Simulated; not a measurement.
# CuCl (Nantokite): response properties, part 2 of 3

This session takes CuCl (Nantokite) and sets out to relax the cell, relax to small forces and stress, compute the phonons at Γ and, if it has a gap, its response to an electric field and get the elastic tensor.

DFT LDA, scalar-relativistic, plane waves, PAW. The steps go on from the part before.

### Step 4. Relaxing again on a mesh for the new cell

The COD entry's cell or inner coordinates are ideal or old and differ from later refinements, so a difference from it is no clean test against experiment.

File input.yaml:

```yaml
crystal:
  lattice:
    - [0.0, 2.6038998509, 2.6038998509]
    - [2.6038998509, 0.0, 2.6038998509]
    - [2.6038998509, 2.6038998509, 0.0]
  atoms:
    - { symbol: Cu, position: [0.0, 0.0, 0.0] }
    - { symbol: Cl, position: [0.25, 0.25, 0.25] }
basis:
  ecutwfc: 420
kpoints:
  mp_grid: { grid: [10, 10, 10] }
hamiltonian:
  xc: lda
scf:
  occupations: { method: gaussian, width: 0.02 }
output:
  forces: true
  stress: true
  eigenvalues: true
  write_density: true
  write_potential: true
  elf: true
  volumetric_format: npy
relax:
  adjacent_minimum: "off"
  f_tol: 0.005
  max_steps: 80
  cell: { stress_tol: 0.05 }
```

The run is started by

```bash
$ dft run input.yaml --threads 1 --pin off --max-ram 2560MiB --backend cpu --events-out ev --progress --plain --runs-dir out
```

Log, shortened:

```text
Warning: RAYON_NUM_THREADS=1 ignored (pool sized by the plan → 1); use --threads N
[...]
Pseudopotentials: kind: paw
Pseudopotential: Cu, paw, valence charge 19, recommended cutoff 420 eV (normal), Cu.paw
Pseudopotential: Cl, paw, valence charge 7, recommended cutoff 420 eV (normal), Cl.paw
Functional definition: SPW92
[...]
Crystal: 2 atoms, lattice volume = 35.310 Å³
Basis set: ecut = 420 eV, 701 PW (Γ)
[...]
--- Relaxed structure (1 steps of the walk, 1 accepted, 1 SCFs on fresh bases) ---
  F+E_penalty+E_count = -7600.56794590 eV   max|allowed force component| = 4.163e-17 eV/Å   (the final SCF, on the basis selected at the relaxed cell)
  cell:  # Å, volume = 35.3104 Å³
    - [0.0, 2.6038998509, 2.6038998509]
    - [2.6038998509, 0.0, 2.6038998509]
    - [2.6038998509, 2.6038998509, 0.0]
  atoms:
    - { symbol: Cu, position: [0.0, 0.0, 0.0] }
    - { symbol: Cl, position: [0.25, 0.25, 0.25] }
```

Wall time 13 s (1 thread of Arm Neoverse N1, shared host); peak memory 0.32 GiB.

Relaxation path:

```csv
step,E - E(step 1) (eV/cell),largest force component (eV/Å),pressure (GPa),volume (Å³)
1,0.0000,0.0000,0.00,35.31
2,0.0000,0.0000,0.00,35.31
```

Step 1 is the start. Step 2 repeats the geometry before it on a plane-wave basis chosen anew for that cell, so its energy need not be comparable with the rows above.

Lengths and angles in the start's conventional setting:

|  | before | after | change |
| --- | --- | --- | --- |
| a (Å) | 5.208 | 5.208 | 0.0 % |
| b (Å) | 5.208 | 5.208 | 0.0 % |
| c (Å) | 5.208 | 5.208 | 0.0 % |
| volume (Å³/atom) | 17.66 | 17.66 | 0.0 % |
| shortest distance (Å) | 2.255 | 2.255 | 0.0 % |
| space group (0.01 Å) | F-43m | F-43m | same |

Forces and stress were held to the start's 24 operations: a distortion of lower symmetry was not tested.

Axes a, b and c in the maps are those of this run's conventional cell (a, b, c = 5.208, 5.208, 5.208 Å).

Density in a lattice plane of the grid's cell (edges 5.21 and 5.21 Å, at 0.000 of the third edge), which holds Cu.

Ten even steps from '0' (0.02 e/Å³) to '9' (70.44 e/Å³):
```
531000000000000000000013
100000000000000000000000
000000000000000000000000
000000000000000000000000
000000000000000000000000
000000000000000000000000
000000000000000000000000
000000000000100000000000
000000000013531000000000
000000000026962000000000
000000000013531000000000
000000000000100000000000
000000000000000000000000
000000000000000000000000
000000000000000000000000
000000000000000000000000
000000000000000000000000
100000000000000000000000
531000000000000000000013
962000000000000000000026
```
Columns run along the first of these edges and rows up along the second, over one cell in 24 and 20 even steps from the bottom left corner. Atoms in the plane (fractional): Cu at (0.00, 0.00), Cu at (0.50, 0.50).

ELF in the same plane.

Values, 12 rows by 12 columns:
```
0.48 0.26 0.15 0.14 0.10 0.03 0.01 0.03 0.10 0.14 0.15 0.26
0.17 0.15 0.18 0.30 0.26 0.10 0.05 0.10 0.25 0.30 0.18 0.15
0.11 0.14 0.30 0.43 0.30 0.14 0.11 0.14 0.30 0.43 0.30 0.14
0.05 0.10 0.25 0.30 0.18 0.15 0.17 0.15 0.18 0.30 0.25 0.10
0.01 0.03 0.10 0.14 0.15 0.26 0.48 0.26 0.15 0.14 0.10 0.03
0.01 0.01 0.05 0.11 0.17 0.48 0.93 0.48 0.17 0.11 0.05 0.01
0.01 0.03 0.10 0.14 0.15 0.26 0.48 0.26 0.15 0.14 0.10 0.03
0.05 0.10 0.25 0.30 0.18 0.15 0.17 0.15 0.18 0.30 0.26 0.10
0.11 0.14 0.30 0.43 0.30 0.14 0.11 0.14 0.30 0.43 0.30 0.14
0.17 0.15 0.18 0.30 0.25 0.10 0.05 0.10 0.25 0.30 0.18 0.15
0.48 0.26 0.15 0.14 0.10 0.03 0.01 0.03 0.10 0.14 0.15 0.26
0.93 0.48 0.17 0.11 0.05 0.01 0.01 0.01 0.05 0.11 0.17 0.48
```
Columns run along the first of these edges and rows up along the second, over one cell in 12 and 12 even steps from the bottom left corner. Atoms in the plane (fractional): Cu at (0.00, 0.00), Cu at (0.50, 0.50).

Both are smooth fields of the valence electrons: close to the nuclei they are not physical.

The highest ELF values outside the cores: 0.88 in the shell around Cl, 0.8 Å from Cl.

### Step 5. Relaxing to 0.001 eV/Å

Response runs need a geometry at rest under their own mesh and occupations; hence this stricter relaxation.

input.yaml, as its differences from that of step 4:

```diff
@@ -15,3 +15,3 @@
 scf:
-  occupations: { method: gaussian, width: 0.02 }
+  occupations: { method: fixed }
 output:
@@ -20,10 +20,6 @@
   eigenvalues: true
-  write_density: true
-  write_potential: true
-  elf: true
-  volumetric_format: npy
 relax:
   adjacent_minimum: "off"
-  f_tol: 0.005
-  max_steps: 80
-  cell: { stress_tol: 0.05 }
+  f_tol: 0.001
+  max_steps: 60
+  cell: { stress_tol: 0.01 }
```

The run is started by

```bash
$ dft run input.yaml --threads 1 --pin off --max-ram 2560MiB --backend cpu --events-out ev --progress --plain --runs-dir out
```

Log, shortened:

```text
Warning: RAYON_NUM_THREADS=1 ignored (pool sized by the plan → 1); use --threads N
[...]
[... 4 set-up lines as earlier in the session ...]
[...]
Crystal: 2 atoms, lattice volume = 35.310 Å³
Basis set: ecut = 420 eV, 701 PW (Γ)
[...]
--- Relaxed structure (1 steps of the walk, 1 accepted, 1 SCFs on fresh bases) ---
  F+E_penalty+E_count = -7600.56794590 eV   max|allowed force component| = 4.163e-17 eV/Å   (the final SCF, on the basis selected at the relaxed cell)
  cell:  # Å, volume = 35.3104 Å³
    - [0.0, 2.6038998509, 2.6038998509]
    - [2.6038998509, 0.0, 2.6038998509]
    - [2.6038998509, 2.6038998509, 0.0]
  atoms:
    - { symbol: Cu, position: [0.0, 0.0, 0.0] }
    - { symbol: Cl, position: [0.25, 0.25, 0.25] }
```

Run time: 12 s. Hardware: 1 thread of Arm Neoverse N1, shared host; peak memory 0.31 GiB.

The steps of the relaxation:

```csv
step,E - E(step 1) (eV/cell),largest force component (eV/Å),pressure (GPa),volume (Å³)
1,0.0000,0.0000,0.00,35.31
2,0.0000,0.0000,0.00,35.31
```

Step 1 is the start. Step 2 repeats the geometry before it on a plane-wave basis chosen anew for that cell, so its energy need not be comparable with the rows above.

Lengths and angles in the start's conventional setting:

|  | before | after | change |
| --- | --- | --- | --- |
| a (Å) | 5.208 | 5.208 | 0.0 % |
| b (Å) | 5.208 | 5.208 | 0.0 % |
| c (Å) | 5.208 | 5.208 | 0.0 % |
| volume (Å³/atom) | 17.66 | 17.66 | 0.0 % |
| shortest distance (Å) | 2.255 | 2.255 | 0.0 % |
| space group (0.01 Å) | F-43m | F-43m | same |

Forces and stress were held to the start's 24 operations: a distortion of lower symmetry was not tested.

### Step 6. Zone-centre modes

input.yaml, as its differences from that of step 5:

```diff
@@ -17,9 +17,7 @@
 output:
-  forces: true
-  stress: true
   eigenvalues: true
-relax:
-  adjacent_minimum: "off"
-  f_tol: 0.001
-  max_steps: 60
-  cell: { stress_tol: 0.01 }
+phonons:
+  method: dfpt
+  dielectric: true
+  rigid_motions: translations
+  eigenvectors: true
```

The run is started by

```bash
$ dft run input.yaml --threads 1 --pin off --max-ram 2560MiB --backend cpu --events-out ev --progress --plain --runs-dir out
```

Log:

```text
Warning: RAYON_NUM_THREADS=1 ignored (pool sized by the plan → 1); use --threads N
[... 7 set-up lines as earlier in the session ...]
Crystal: 2 atoms, lattice volume = 35.310 Å³
Basis set: ecut = 420 eV, 701 PW (Γ), exchange–correlation on 50×50×50 points (8 copies of the dense FFT grid, shifted against one another)
Bands: 17, of which v1, the nominal top of the filled ones, is band 13 counted from 1 (12 counted from 0)
[... 1 set-up line as earlier in the session ...]
k-points: 171 of 1000 (irreducible under 4 space group operations, time reversal used)
[... 10 set-up lines as earlier in the session ...]
SCF iter   1: F=—  HF=-7600.585306 eV  |F-HF|=—  |Δ(HF+E_count)|=         —  Δρ=1.88e-2  dr2=6.69e-2  ethr=1.77e-3  ⟨swp⟩=5.1  Hψ=13064  notcnv=0  defer=329
preconditioner: auto → none  [insulator: Δε(μ)=0.439 eV  Ē_g=10.820 eV  n_scr=14 (ndim 8)  ℏωp=26.5 eV  f_vac=0.107  ε∞_Penn≈7.0]
SCF iter   2: F=—  HF=-7600.591730 eV  |F-HF|=—  |Δ(HF+E_count)|=   6.42e-3  Δρ=1.90e-2  dr2=8.24e-2  ethr=2.57e-4  ⟨swp⟩=2.0  Hψ=6693  notcnv=0  defer=332
SCF iter   3: F=—  HF=-7600.568237 eV  |F-HF|=—  |Δ(HF+E_count)|=   2.35e-2  Δρ=3.05e-3  dr2=1.39e-3  ethr=2.57e-4  ⟨swp⟩=2.0  Hψ=4172  notcnv=0  defer=338
SCF iter   4: F=—  HF=-7600.567978 eV  |F-HF|=—  |Δ(HF+E_count)|=   2.59e-4  Δρ=1.08e-3  dr2=1.60e-4  ethr=5.33e-6  ⟨swp⟩=2.0  Hψ=4606  notcnv=0  defer=339
SCF iter   5: F=—  HF=-7600.567949 eV  |F-HF|=—  |Δ(HF+E_count)|=   2.91e-5  Δρ=4.61e-5  dr2=5.42e-7  ethr=6.14e-7  ⟨swp⟩=1.1  Hψ=3042  notcnv=0  defer=92
SCF iter   6: F=—  HF=-7600.567946 eV  |F-HF|=—  |Δ(HF+E_count)|=   2.69e-6  Δρ=1.15e-5  dr2=2.96e-8  ethr=2.08e-9  ⟨swp⟩=2.7  Hψ=4311  notcnv=0
SCF iter   7: F=—  HF=-7600.567946 eV  |F-HF|=—  |Δ(HF+E_count)|=   5.10e-9  Δρ=1.33e-6  dr2=2.18e-10  ethr=1.14e-10  ⟨swp⟩=2.1  Hψ=3859  notcnv=0
SCF iter   8: F=-7600.567946 eV  HF=-7600.567946 eV  |F-HF|=0.00e0  |Δ(HF+E_count)|=  2.00e-11  Δρ=1.15e-7  dr2=4.03e-12  ethr=1.00e-12  ⟨swp⟩=7.7  Hψ=16400  notcnv=0
SCF 1 converged in 8 iterations: F = -7600.567946 eV  dr2 = 4.03e-12
NSCF: frozen V_eff on 2 k-points
DFPT response loops at Γ: preconditioner auto → none (the input reference at scf.mixing.eps_inf says where Resta's filter doesn't serve); β = 0.50; Broyden in place of MSR1
── the response to a field inside a basis, on 10×10×10 k-points: an SCF that follows is theirs, and a resumed run solves both again ──
Bands: 14, of which v1, the nominal top of the filled ones, is band 13 counted from 1 (12 counted from 0)
k-points: 110 of 1000 (irreducible under 6 space group operations, time reversal used)
[... 2 set-up lines as earlier in the session ...]
Eigensolver: Dense (110 Hₖ)
SCF iter   1: F=—  HF=-7600.567381 eV  |F-HF|=—  |Δ(HF+E_count)|=         —  Δρ=1.71e-4  dr2=1.64e-6  ethr=1.00e-1
preconditioner: auto → none  [insulator: Δε(μ)=0.822 eV  Ē_g=8.456 eV  n_scr=14 (ndim 8)  ℏωp=26.5 eV  f_vac=0.090  ε∞_Penn≈10.8]
SCF iter   2: F=—  HF=-7600.567381 eV  |F-HF|=—  |Δ(HF+E_count)|=   6.64e-7  Δρ=1.92e-4  dr2=7.43e-6  ethr=6.30e-9
SCF iter   3: F=—  HF=-7600.567384 eV  |F-HF|=—  |Δ(HF+E_count)|=   2.50e-6  Δρ=2.33e-4  dr2=1.15e-5  ethr=6.30e-9
SCF iter   4: F=-7600.567380 eV  HF=-7600.567380 eV  |F-HF|=6.09e-11  |Δ(HF+E_count)|=   3.30e-6  Δρ=1.08e-5  dr2=1.12e-8  ethr=6.30e-9
SCF 1 converged in 4 iterations: F = -7600.567380 eV  dr2 = 1.12e-8
DFPT response loops at Γ: mixed as the last ones told, above
SCF converged after 8 iterations
Free energy (F): -7600.567946 eV
Harris-Foulkes:  -7600.567946 eV  (|F-HF|=0.00e0)
Internal energy: -7600.567946 eV  (E = F + TS)
E sigma→0 (E₀):  -7600.567946 eV
Fermi energy:    8.581923 eV
--- Per-component energies (eV) ---
  E_band       = -494.190565
  E_kinetic    = 463.890053
  E_local      = -5683.300250  (includes V_loc(G=0)·N_el)
  E_nonlocal   = 439.508503
  E_hartree    = 2497.023457
  E_xc         = -193.484359
  E_vxc        = -235.042429  (∫ρ·V_xc dr)
  E_paw        = -2231.107447  (= ΣΔE_a)
  E_vpaw       = -473.293770  (= ΣTr[D̂ρ^β])
  E_aug_tail   = 0.000271  (compensation charges beyond the density's cutoff)
  E_ewald      = -2893.738325
  E_core_change = 0.640152  (= ΣΔE_core)
  E_smearing   = -0.000000  (= −TS)
  E_closure    = -0.000000  (closes the sum)
  Σ components = -7600.567946   (vs F -7600.567946, Δ=0.00e0)
--- Band table (eV; the first three rows and the last of 171) ---
  k-point 0: bands = ["-102.0993", "-59.9636", "-59.9636", "-59.9636", "-8.9122", "3.1715", "3.1715", "3.1715", "6.6003", "6.6003", "8.5819", "8.5819", "8.5819", "9.2138", "15.1232", "15.1232", "15.1232"]
  k-point 1: bands = ["-102.0992", "-59.9636", "-59.9636", "-59.9636", "-8.8581", "2.9551", "3.1789", "3.1789", "6.5919", "6.5919", "8.2178", "8.5172", "8.5172", "9.7466", "14.9081", "15.2787", "15.2787"]
  k-point 2: bands = ["-102.0992", "-59.9639", "-59.9636", "-59.9636", "-8.7117", "2.4383", "3.1965", "3.1965", "6.5828", "6.5828", "7.7073", "8.3464", "8.3464", "10.6001", "14.6248", "15.5940", "15.5940"]
  k-point 170: bands = ["-102.0992", "-59.9644", "-59.9642", "-59.9639", "-8.1057", "1.9346", "2.2655", "3.0734", "6.3475", "6.5300", "6.8334", "7.1206", "7.5288", "13.6538", "14.0732", "15.6330", "17.0546"]
--- Phonons (Γ-DFPT): 2 representative perturbations + reference, on 171 of 1000 k-points (Σ response iterations 7) ---
  k mesh reduced under 4 symmetry operations, with k and −k counted as one. Each operation leaves every solved perturbation unchanged. A smaller set is not considered because the run solves the response to a homogeneous field
  ASR residual: 4.314e-5 → 0.000e0 eV/Å²; symmetrization residual: 1.583e-6 eV/Å²
  ASR residual per site (eV/Å²): 2.54e-5 4.31e-5
  Γ frequencies (cm⁻¹): 0.00 0.00 0.00 189.74 189.74 189.74
  ε∞ (high-frequency dielectric tensor):
        5.622478    -0.000000     0.000000
       -0.000000     5.622478     0.000000
        0.000000     0.000000     5.622478
  ε⁰ (static dielectric tensor: ions relaxed, cell fixed):
        7.344425    -0.000000     0.000000
       -0.000000     7.344425     0.000000
        0.000000     0.000000     7.344425
  ε⁰ − ε∞ (ionic part):
        1.721947    -0.000000     0.000000
       -0.000000     1.721947    -0.000000
        0.000000    -0.000000     1.721947
  softest optical mode at Γ: 189.74 cm⁻¹; the repairs (sum rule, projections) moved no ω² at Γ by more than (0.64 cm⁻¹)²
  Born effective charges Z* (e; rows j = field, columns β = displacement):
    site 0:
         1.00614   -0.00000    0.00000
        -0.00000    1.00614    0.00000
         0.00000    0.00000    1.00614
    site 1:
        -1.00614    0.00000   -0.00000
         0.00000   -1.00614   -0.00000
        -0.00000   -0.00000   -1.00614
  Z* charge neutrality: 1.506e-5 e pre-enforcement
  solved inside a basis spanned on kpoints, on 10×10×10 k-points, its susceptibility summed on 14×14×14: ε∞ is read to err by 1.6e-2, Z* by 1.9e-2 e (field_mesh: kpoints solves on kpoints); Z* is corrected for what the basis lacks
  optical modes at Γ without the LO–TO term, one row a degenerate level:
      ω (cm⁻¹)  modes    IR ((D/Å)²/amu)
        189.74      3             3.0790
  optical modes at Γ + LO–TO along q̂ = [1.0000, 0.0000, 0.0000]:
      ω (cm⁻¹)  modes    IR ((D/Å)²/amu)
        189.74      2             2.0527
        216.86      1             1.0263
  optical modes at Γ + LO–TO along q̂ = [0.0000, 1.0000, 0.0000]:
      ω (cm⁻¹)  modes    IR ((D/Å)²/amu)
        189.74      2             2.0527
        216.86      1             1.0263
  optical modes at Γ + LO–TO along q̂ = [0.0000, 0.0000, 1.0000]:
      ω (cm⁻¹)  modes    IR ((D/Å)²/amu)
        189.74      2             2.0527
        216.86      1             1.0263
```

Run time: 2.4 min. Hardware: 1 thread of Arm Neoverse N1, shared host; peak memory 0.65 GiB.

The optical modes at Γ, the three translations left out and without the macroscopic field of LO modes (i: imaginary):

| cm⁻¹ | meV | modes | IR intensity ((D/Å)²/amu) |
| --- | --- | --- | --- |
| 190 | 23.5 | 3 | 3.08 |

Displacements in the lowest optical mode (190 cm⁻¹), eigenvector over the root of the mass, scaled so that the longest move is 1. It is one member of a degenerate level, so its direction within the level is arbitrary.

| atom | x | y | z |
| --- | --- | --- | --- |
| Cu1 | 0.34 | 0.14 | 0.42 |
| Cl2 | -0.61 | -0.25 | -0.75 |

Diagonal Born charges in e, distinct sites:

| atom | Z*xx | Z*yy | Z*zz | mean |
| --- | --- | --- | --- | --- |
| Cu1 | 1.01 | 1.01 | 1.01 | 1.01 |
| Cl2 | -1.01 | -1.01 | -1.01 | -1.01 |

Each polar mode adds Δε = (4.92064×10⁷/V)·S/ν² along x (S its oscillator strength in e²/amu, ν in cm⁻¹, V = 35.31 Å³):

| ν (cm⁻¹) | S_xx | Δε |
| --- | --- | --- |
| 189.7 | 0.0445 | 1.72 |

The sum is 1.72; with ε∞,xx = 5.62 that makes 7.34, and the run's static tensor has 7.34.

For a wave vector along x the longitudinal modes lie at 217 cm⁻¹. The Lyddane–Sachs–Teller product Π(ν_LO/ν_TO)² = 1.31 matches ε0/ε∞ = 1.31.

[end of part 2 of 3]
